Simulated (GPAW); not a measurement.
# InP (F-43m) in GPAW: notebook

The runs below take InP through equation of state, band structure, with r2SCAN+D3(BJ), RPBE+D3, PBEint, r2SCAN, PBE.

All numbers are computed with GPAW 26.7.0; they aren't measurements. Logs are shortened: lines on timing, memory, paths and dates and some standing lists are left out, and cuts for length are marked. The log counts tension as positive stress, the text compression.

**Measured values to compare with.**

From a printed reference work, data compilation, for a bulk crystal of InP: bulk modulus 71 GPa; band gap 1.4236 eV (direct) at 1.6 K.

The results are compared with them further down.

### Step 1. The structure

It takes space group F-43m (No. 216, cubic). The conventional cell has a = 5.861 Å, b = 5.861 Å, c = 5.861 Å, α = 90.00°, β = 90.00°, γ = 90.00°. In (site symmetry -43m) has 4 P at 2.54 Å as nearest neighbours. P (site symmetry -43m) is surrounded by 4 In at 2.54 Å.

### Step 2. Equation of state, r2SCAN+D3(BJ)

File run.py:

```python
from ase.calculators.mixing import SumCalculator
from ase.eos import EquationOfState
from ase.io import Trajectory, read
from ase.units import GPa
from dftd3.ase import DFTD3
from gpaw import GPAW, PW

atoms = read('POSCAR')

traj = Trajectory('eos.traj', 'w')
volumes, energies = [], []
for x in [0.94, 0.96, 0.98, 1.0, 1.02, 1.04, 1.06]:
    a = atoms.copy()
    a.set_cell(atoms.cell * x**(1 / 3), scale_atoms=True)
    calc = GPAW(mode=PW(600),
                xc='MGGA_X_R2SCAN+MGGA_C_R2SCAN',
                kpts={'size': (6, 6, 6), 'gamma': True},
                occupations={'name': 'fermi-dirac', 'width': 0.05},
                nbands=18,
                convergence={'density': 1e-05, 'energy': 1e-05},
                maxiter=150,
                txt=f'eos-{x:.2f}.txt')
    a.calc = SumCalculator([calc, DFTD3(method='r2scan', damping='d3bj')])
    energies.append(a.get_potential_energy())
    volumes.append(a.get_volume())
    p = -a.get_stress()[:3].mean() / GPa
    calc.write(f'eos-{x:.2f}.gpw')
    traj.write(a)
    print(f'{x:.2f} {volumes[-1]:10.4f} A^3 {energies[-1]:14.6f} eV {p:9.3f} GPa', flush=True)

v0, e0, B = EquationOfState(volumes, energies, eos='birchmurnaghan').fit()
print(f'V0 = {v0:.4f} A^3, E0 = {e0:.6f} eV, B0 = {B / GPa:.2f} GPa')
```

File POSCAR:

```
InP
1.0
    0.0000000000      2.9305000000      2.9305000000
    2.9305000000      0.0000000000      2.9305000000
    2.9305000000      2.9305000000      0.0000000000
In P
1 1
Direct
    0.0000000000      0.0000000000      0.0000000000
    0.7500000000      0.7500000000      0.7500000000
```

Potentials or basis: GPAW PAW data sets (gpaw-data 1.2.1), pw.

The run is started by

```bash
> OMP_NUM_THREADS=1 python run.py
```

The log of the run:

```text
__  _  _
 | _ |_)|_||  |
 |__||  | ||/\| - 26.7.0

Input parameters:
  mode=PW(ecut=600.0),
  convergence={'density': 1e-05, 'energy': 1e-05},
  kpts=MonkhorstPack(size=(6, 6, 6), gamma=True),
  maxiter=150,
  nbands=18,
  occupations=Occupations(name='fermi-dirac', width=0.05),
  xc=XC(name='MGGA_X_R2SCAN+MGGA_C_R2SCAN')

Diagonalizing LCAO Hamiltonian
Converting LCAO to pw mode

                    P

       In

Atoms  # Å, Bohr magnetons
|   | symbol |        x |        y |        z |    initial magnetic moments |
|---|--------|----------|----------|----------|-----------------------------|
| 0 |     In | 0.000000 | 0.000000 | 0.000000 | ( 0.0000,  0.0000,  0.0000) |
| 1 |      P | 4.306016 | 4.306016 | 4.306016 | ( 0.0000,  0.0000,  0.0000) |

Unit cell  # Å
| periodic |        x |        y |        z |  lengths |    angles |
|----------|----------|----------|----------|----------|-----------|
|      yes | 0.000000 | 2.870677 | 2.870677 | 4.059750 | 60.000000 |
|      yes | 2.870677 | 0.000000 | 2.870677 | 4.059750 | 60.000000 |
|      yes | 2.870677 | 2.870677 | 0.000000 | 4.059750 | 60.000000 |

Number of symmetries: 24
Symmetry operations  # r_c * U_cc + t_c -> r_c
|    | kind |            matrix            |
|----|------|------------------------------|
|  0 |  E   |  1, 0, 0,  0, 1, 0,  0, 0, 1 |
|  1 |  σ   |  1, 0, 0,  0, 0, 1,  0, 1, 0 |
|  2 |  σ   |  1, 0,-1,  0, 1,-1,  0, 0,-1 |
|  3 |  C3  |  1, 0,-1,  0, 0,-1,  0, 1,-1 |
|  4 |  C3  |  1,-1, 0,  0,-1, 1,  0,-1, 0 |
|  5 |  σ   |  1,-1, 0,  0,-1, 0,  0,-1, 1 |
|  6 |  σ   |  0, 1, 0,  1, 0, 0,  0, 0, 1 |
|  7 |  C3  |  0, 1, 0,  0, 0, 1,  1, 0, 0 |
|  8 |  C2  |  0, 1,-1,  1, 0,-1,  0, 0,-1 |
|  9 |  S4  |  0, 1,-1,  0, 0,-1,  1, 0,-1 |
| 10 |  C3  |  0, 0, 1,  1, 0, 0,  0, 1, 0 |
| 11 |  σ   |  0, 0, 1,  0, 1, 0,  1, 0, 0 |
| 12 |  S4  |  0, 0,-1,  1, 0,-1,  0, 1,-1 |
| 13 |  C3  |  0, 0,-1,  0, 1,-1,  1, 0,-1 |
| 14 |  S4  |  0,-1, 1,  1,-1, 0,  0,-1, 0 |
| 15 |  C2  |  0,-1, 1,  0,-1, 0,  1,-1, 0 |
| 16 |  C3  |  0,-1, 0,  1,-1, 0,  0,-1, 1 |
| 17 |  S4  |  0,-1, 0,  0,-1, 1,  1,-1, 0 |
| 18 |  S4  | -1, 1, 0, -1, 0, 1, -1, 0, 0 |
| 19 |  C3  | -1, 1, 0, -1, 0, 0, -1, 0, 1 |
| 20 |  C3  | -1, 0, 1, -1, 1, 0, -1, 0, 0 |
| 21 |  S4  | -1, 0, 1, -1, 0, 0, -1, 1, 0 |
| 22 |  σ   | -1, 0, 0, -1, 1, 0, -1, 0, 1 |
| 23 |  C2  | -1, 0, 0, -1, 0, 1, -1, 1, 0 |

BZ-sampling:
  Number of BZ points: 216
  Number of IBZ points: 16

  Monkhorst-Pack size: [6, 6, 6]
  Monkhorst-Pack shift: [0.08333333333333333, 0.08333333333333333, 0.08333333333333333]

K-points  # in reciprocal-cell coordinates
|     |                                coordinates |     weight |
|-----|--------------------------------------------|------------|
|   0 | (  0.00000000,   0.00000000,   0.00000000) | 0.00462963 |
|   1 | (  0.16666667,   0.16666667,   0.00000000) | 0.02777778 |
|   2 | (  0.16666667,   0.16666667,   0.16666667) | 0.03703704 |
|   3 | (  0.33333333,   0.16666667,   0.16666667) | 0.05555556 |
|   4 | (  0.33333333,   0.33333333,  -0.33333333) | 0.05555556 |
|   5 | (  0.33333333,   0.33333333,   0.00000000) | 0.02777778 |
|   6 | (  0.33333333,   0.33333333,   0.16666667) | 0.11111111 |
|   7 | (  0.33333333,   0.33333333,   0.33333333) | 0.03703704 |
|   8 | (  0.50000000,   0.33333333,  -0.33333333) | 0.11111111 |
|   9 | (  0.50000000,   0.33333333,  -0.16666667) | 0.05555556 |
| ... |                                            |            |
|  15 | (  0.50000000,   0.50000000,   0.50000000) | 0.01851852 |

Plane wave coefficients: 1596
Cutoff: 600.0 eV

Spin-components: 1 (collinear spins)
Bands:           18
Projectors:      11
Spin-degeneracy: 2
Datatype:        complex128

Parallelization:
  kpt:    1
  domain: 1
  band:   1

Density:
  Valence electrons: 18.0
  Components: 1
  Grid points: [24 24 24]
  Charge: 0.0  # |e|

Potential:
  Grid points: [24 24 24]

species:
  In:
    name:    Indium
    Z:       49.0
    valence: 13
    core:    36
    charge:  0.0  # [|e|]
    compensation charges:
      type: gauss
      rc: 0.36  # [Å]
      lmax: 2
    cutoffs:
      filter: 2.09  # [Å]
      core: 2.48  # [Å]
    projectors
    | kind |    occ | energy [eV] | rcut [Å] |
    |------|--------|-------------|----------|
    |   5s |  2.000 |      -8.203 |    1.185 |
    |   5p |  1.000 |      -2.521 |    1.244 |
    |   4d | 10.000 |     -18.629 |    1.148 |
    |    s |        |      19.008 |    1.185 |
    |    p |        |      24.691 |    1.244 |
    |    d |        |       8.583 |    1.148 |

    Using partial waves for In as LCAO basis

  P:
    name:    Phosphorus
    Z:       15.0
    valence: 5
    core:    10
    charge:  0.0  # [|e|]
    compensation charges:
      type: gauss
      rc: 0.30  # [Å]
      lmax: 2
    cutoffs:
      filter: 1.69  # [Å]
      core: 1.81  # [Å]
    projectors
    | kind |    occ | energy [eV] | rcut [Å] |
    |------|--------|-------------|----------|
    |   3s |  2.000 |     -13.968 |    0.953 |
    |   3p |  3.000 |      -5.506 |    0.953 |
    |    s |        |      13.244 |    0.953 |
    |    p |        |      21.705 |    0.953 |
    |    d |        |       0.000 |    0.953 |

    Using partial waves for P as LCAO basis

Reference energy: -169278.333319  # eV

eigensolver:
  PPCG
  Converge bands: occupied
  niter=2

density mixing:
  MSR1-Mixer
  Pratt-step length: 0.05
  Maximum mixing coefficient: 0.75
  Old densities: 10
  SVD Regularization: 0.005
  Good broyden scale: 1.0
  Trust region scale: 1.0
  Backstep threshold: 4.0
  History deletion threshold: 6.0
  Fourier metric: weight=20.0, sigma=0.015

occupation numbers:
  Fermi-Dirac:
    width: 0.0500  # eV

poisson solver:
  ecut: 4800.0  # eV

xc functional:
  name: MGGA_X_R2SCAN+MGGA_C_R2SCAN with 2 nearest neighbor stencil

convergence criteria:
- Maximum integral of absolute [dens]ity change: 1e-05 electrons / valence electron
- Maximum [total energy] change in last 3 cyles: 1e-05 eV / valence electron
- Maximum integral of absolute [eigenst]ate change: 4e-08 eV^2 / valence electron
maximum number of iterations: 150

SCF iterations
|iter     | |      energy | eigst |  dens |
|---------|-|-------------|-------|-------|
|iter:   1| |  -28.496232 | -0.19 |       |
|iter:   2| |  -26.670415 | -1.18 | -1.16 |
|iter:   3| |-10521269.654214 | +6.44 | -1.14 |
|iter:   4| |  -16.673512 | +2.12 | +2.46 |
|iter:   5| |  -26.444026 | +0.51 | -0.66 |
|iter:   6| |  -26.517700 | -1.34 | -1.75 |
|iter:   7| |  -26.510691 | -3.02 | -1.89 |
|iter:   8| |  -26.509798 | -4.25 | -2.33 |
|iter:   9| |  -26.509136 | -4.21 | -2.52 |
|iter:  10| |  -26.509165 | -5.63 | -3.42 |
|iter:  11| |  -26.509150c| -6.56 | -3.36 |
|iter:  12| |  -26.509148c| -7.00 | -3.81 |
|iter:  13| |  -26.509148c| -8.00c| -4.45 |
|iter:  14| |  -26.509148c| -8.36c| -5.03c|

Converged in 14 steps
Energy contributions relative to reference atoms: (reference = -169278.333319)

Energy contributions:
  Kinetic:          31.871698
  Coulomb:         -28.280597
  Zero:              0.046384
  External:          0.000000
  Xc:              -30.146633
  Entropy:          -0.000000
  Spinorbit:         0.000000
  ----------------------------
  Free energy:     -26.509148
  Extrapolated:    -26.509148

dipole moment: (-16.369518, -16.369518, -16.369518)  # |e|*Ang

Fermi level: 6.215
Eigenvalues  # (at kpt = [0.000, 0.000, 0.000])
| band index |      eig [eV] | occ [0-2] |
|------------|---------------|-----------|
|          0 |        -9.305 |     2.000 |
|          1 |        -9.305 |     2.000 |
|          2 |        -9.305 |     2.000 |
|          3 |        -9.082 |     2.000 |
|          4 |        -9.082 |     2.000 |
|          5 |        -7.034 |     2.000 |
[... 10 lines left out ...]
|         16 |        17.417 |     0.000 |
|         17 |        17.417 |     0.000 |

Gap: 1.497 eV
Transition (v -> c):
  (s=0, k=0, n=8, [0.00, 0.00, 0.00]) -> (s=0, k=0, n=9, [0.00, 0.00, 0.00])
No difference between direct/indirect transitions

Stress tensor  # eV/Ang^3
|         x |         y |         z |
|-----------|-----------|-----------|
| -0.042998 |  0.000000 |  0.000000 |
|  0.000000 | -0.042998 |  0.000000 |
|  0.000000 |  0.000000 | -0.042998 |

# Writing to eos-0.94.gpw (mode='')
```

Wall time 3.9 min (1 thread of Arm Neoverse V2, shared host); peak memory 0.82 GiB.

What came out:

* Equilibrium volume: 25.38 Å³/atom (rough: see the caveat)
* Bulk modulus: 71 GPa (rough)

Energy against volume, from the lowest point:
```
volume (Å³/atom)  energy (meV/atom)
          23.657              29.13
          24.160              13.86
          24.663               4.34
          25.167               0.00
          25.670               0.33
          26.173               4.81
          26.677              13.02
```

Caveat: the PAW data sets were made with another functional, which shifts forces and pressure a little.

### Step 3. Equation of state, RPBE+D3

run.py, as its differences from that of step 2:

```diff
@@ -7,3 +7,3 @@
 
-atoms = read('POSCAR')
+atoms = read('InP.xyz')
 
@@ -15,3 +15,3 @@
     calc = GPAW(mode=PW(600),
-                xc='MGGA_X_R2SCAN+MGGA_C_R2SCAN',
+                xc='RPBE',
                 kpts={'size': (6, 6, 6), 'gamma': True},
@@ -22,3 +22,3 @@
                 txt=f'eos-{x:.2f}.txt')
-    a.calc = SumCalculator([calc, DFTD3(method='r2scan', damping='d3bj')])
+    a.calc = SumCalculator([calc, DFTD3(method='rpbe', damping='d3zero')])
     energies.append(a.get_potential_energy())
```

File InP.xyz:

```xyz
2
Lattice="0.0000000000 2.9305000000 2.9305000000 2.9305000000 0.0000000000 2.9305000000 2.9305000000 2.9305000000 0.0000000000" Properties=species:S:1:pos:R:3 pbc="T T T"
In     0.0000000000      0.0000000000      0.0000000000
P      4.3957500000      4.3957500000      4.3957500000
```

Potentials or basis: the program's PAW data sets (release 1.2.1) made for this functional, pw.

The run is started by

```bash
> OMP_NUM_THREADS=1 python run.py
```

Wall time 56 s (1 thread of Arm Neoverse V2, shared host); peak memory 0.22 GiB.

The run converged. Its results:

| Item | Value |
| --- | --- |
| Equilibrium volume | 26.18 Å³/atom |
| Bulk modulus | 60 GPa |
| Pressure derivative of the bulk modulus | 4.6 |

Energy against volume, from the lowest point:
```
volume (Å³/atom)  energy (meV/atom)
          23.657              55.35
          24.160              34.13
          24.663              18.52
          25.167               7.97
          25.670               1.96
          26.173               0.00
          26.677               1.67
```

### Step 4. Equation of state, PBEint

run.py, as its differences from that of step 3:

```diff
@@ -1,2 +1 @@
-from ase.calculators.mixing import SumCalculator
 from ase.eos import EquationOfState
@@ -4,4 +3,5 @@
 from ase.units import GPa
-from dftd3.ase import DFTD3
-from gpaw import GPAW, PW
+from gpaw import GPAW, PW, setup_paths
+
+setup_paths.insert(0, '.')
 
@@ -15,3 +15,3 @@
     calc = GPAW(mode=PW(600),
-                xc='RPBE',
+                xc='GGA_X_PBEINT+GGA_C_PBEINT',
                 kpts={'size': (6, 6, 6), 'gamma': True},
@@ -22,4 +22,4 @@
                 txt=f'eos-{x:.2f}.txt')
-    a.calc = SumCalculator([calc, DFTD3(method='rpbe', damping='d3zero')])
-    energies.append(a.get_potential_energy())
+    a.calc = calc
+    energies.append(a.get_potential_energy(force_consistent=True))
     volumes.append(a.get_volume())
```

InP.xyz is that of step 3.

Potentials or basis: PAW data sets generated in the run's folder for this functional, pw.

The run is started by

```bash
> gpaw-setup -f GGA_X_PBEINT+GGA_C_PBEINT In P
> OMP_NUM_THREADS=1 python run.py
```

It took 54 s on 1 thread of Arm Neoverse V2, shared host; peak memory 0.24 GiB.

The run converged. Its results:

```
Equilibrium volume                      : 25.64 Å³/atom
Bulk modulus                            : 65 GPa
Pressure derivative of the bulk modulus : 4.6
```

Energy against volume, from the lowest point:
```
volume (Å³/atom)  energy (meV/atom)
          23.657              36.18
          24.160              19.35
          24.663               8.07
          25.167               1.79
          25.670               0.00
          26.173               2.20
          26.677               7.97
```

### Step 5. Band structure, r2SCAN, spin-orbit coupling, no magnetisation

File run.py:

```python
import numpy as np
from ase.dft.bandgap import bandgap
from ase.io import read, write
from ase.units import GPa
from gpaw import GPAW, PW
from gpaw.spinorbit import soc_eigenstates

atoms = read('InP.cif')

calc = GPAW(mode=PW(600),
            xc='MGGA_X_R2SCAN+MGGA_C_R2SCAN',
            kpts={'size': (6, 6, 6), 'gamma': True},
            occupations={'name': 'fermi-dirac', 'width': 0.05},
            nbands=18,
            convergence={'density': 1e-05, 'energy': 1e-05},
            maxiter=150,
            txt='gpaw.txt')
atoms.calc = calc
energy = atoms.get_potential_energy()
forces = atoms.get_forces()
stress = atoms.get_stress()
calc.write('gs.gpw')
write('result.traj', atoms)
print(f'Energy: {energy:.6f} eV')
print('Forces (eV/A):')
print(forces.round(4))
print('Stress (GPa):', (stress / GPa).round(3))
print('Fermi level:', round(calc.get_fermi_level(), 4), 'eV')
print(f'Gap: {bandgap(calc)[0]:.4f} eV, direct: {bandgap(calc, direct=True)[0]:.4f} eV')

path = atoms.cell.bandpath('GXWKGLUWLK,UX', npoints=100, eps=1e-4)
bs_calc = calc.fixed_density(kpts=path, symmetry='off', nbands=30,
                             convergence={'bands': 'CBM+6.0', 'eigenstates': 1e-6}, txt='bands.txt')
bs = bs_calc.band_structure()
bs.write('bs.json')
print(f'Gap on the path: {bandgap(bs_calc)[0]:.4f} eV')

soc = soc_eigenstates(bs_calc, theta=90, phi=0, ignore_xc_potential=True)
np.savetxt('soc_bands.dat', soc.eigenvalues(), fmt='%.4f')
mesh = soc_eigenstates('gs.gpw', theta=90, phi=0, ignore_xc_potential=True)
np.savetxt('soc_mesh.dat', mesh.eigenvalues(), fmt='%.4f')
print('Fermi level with spin-orbit coupling:', round(mesh.fermi_level, 4), 'eV')
```

File InP.cif:

```cif
data_InP
_cell_length_a 4.14435284
_cell_length_b 4.14435284
_cell_length_c 4.14435284
_cell_angle_alpha 60.00000000
_cell_angle_beta 60.00000000
_cell_angle_gamma 60.00000000
_space_group_name_H-M_alt 'P1'
_space_group_name_Hall 'P 1'
_space_group_IT_number 1
loop_
_space_group_symop_operation_xyz
'x,y,z'
loop_
_atom_site_label
_atom_site_type_symbol
_atom_site_symmetry_multiplicity
_atom_site_Wyckoff_symbol
_atom_site_fract_x
_atom_site_fract_y
_atom_site_fract_z
_atom_site_occupancy
In1 In 1 a 0.0000000000 0.0000000000 0.0000000000 1
P1 P 1 a 0.7500000000 0.7500000000 0.7500000000 1
```

Potentials or basis: GPAW PAW data sets (gpaw-data 1.2.1), pw.

The run is started by

```bash
> OMP_NUM_THREADS=1 python run.py
```

Wall time 2.3 min (1 thread of Arm Neoverse V2, shared host); peak memory 0.43 GiB.

The run converged. Its results:

| Item | Value |
| --- | --- |
| Free energy | -26.5867 eV |
| Pressure | 1.5 GPa |
| Band gap on the k mesh | 1.11 eV, direct |
| Band gap along the path | 1.11 eV, direct |

Levels at the corners of the path, in eV from the valence-band top:
```
point  band 14  band 15  band 16  band 17  band 18  band 19  band 20  band 21  band 22  band 23
    Γ    -0.10     0.00     0.00     0.00     0.00     1.11     1.11     4.04     4.04     4.53
    X    -5.92    -2.51    -2.51    -2.41    -2.41     1.96     1.96     2.51     2.51     9.85
    W    -5.75    -3.19    -3.10    -3.04    -2.99     4.54     4.54     4.73     4.76     5.84
    K    -5.76    -3.51    -3.42    -2.06    -2.06     2.59     2.60     4.69     4.72     7.88
    Γ    -0.10     0.00     0.00     0.00     0.00     1.11     1.11     4.04     4.04     4.53
    L    -5.93    -1.11    -1.11    -0.99    -0.99     1.81     1.81     5.01     5.01     5.19
    U    -5.76    -3.51    -3.42    -2.06    -2.06     2.59     2.60     4.69     4.72     7.88
    W    -5.75    -3.19    -3.10    -3.04    -2.99     4.54     4.54     4.73     4.76     5.84
    L    -5.93    -1.11    -1.11    -0.99    -0.99     1.81     1.81     5.01     5.01     5.19
    K    -5.76    -3.51    -3.42    -2.06    -2.06     2.59     2.60     4.69     4.72     7.88
    U    -5.76    -3.51    -3.42    -2.06    -2.06     2.59     2.60     4.69     4.72     7.88
    X    -5.92    -2.51    -2.51    -2.41    -2.41     1.96     1.96     2.51     2.51     9.85
```

Caveat: spin-orbit coupling was added after a scalar SCF, so levels and gaps hold it while energy, forces, pressure and moments don't; this program's spin-orbit splittings come out too wide for heavy elements; the PAW data sets were made with another functional, which shifts forces and pressure a little.

(Part 1 of 2 ends here.)
